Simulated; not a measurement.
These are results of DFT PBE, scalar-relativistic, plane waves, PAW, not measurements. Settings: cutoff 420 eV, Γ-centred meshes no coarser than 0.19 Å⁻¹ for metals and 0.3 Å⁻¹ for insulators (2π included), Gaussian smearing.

All energies are static (0 K, no zero-point motion). The comparison covers the computed candidates alone. The k mesh leaves about 4 meV/atom of noise in metals. Spin–orbit coupling is left out. No run is spin-polarised.

6 distinct structures were compared, and only named types are asked about.

(1) Which is lower for PtI3, the AlF3 or the Cu3Au (L1_2) structure, and by how much?

(2) Which is lower for PtI3, the A15 or the BiF3 (D0_3) structure, and by how much?

(3) Which is lower for PtI3, the Cu3Au (L1_2) or the BiF3 (D0_3) structure, and by how much?

Answers

(1) The AlF3 structure, by 1109 meV/atom. It takes 33.6 Å³/atom against 29.0.

(2) The BiF3 (D0_3) structure, by 101 meV/atom. It takes 28.0 Å³/atom against 30.2.

(3) The BiF3 (D0_3) structure, by 203 meV/atom. It takes 28.0 Å³/atom against 29.0.

Cost: 8 of the runs behind this (PBE cell relaxation) took 18 s to 4.6 min of wall time each (median 46 s), on 1 to 4 threads of various Arm Neoverse and Intel Xeon processors (where recorded). Some hosts were shared, so the times are rough. The program was a development build.
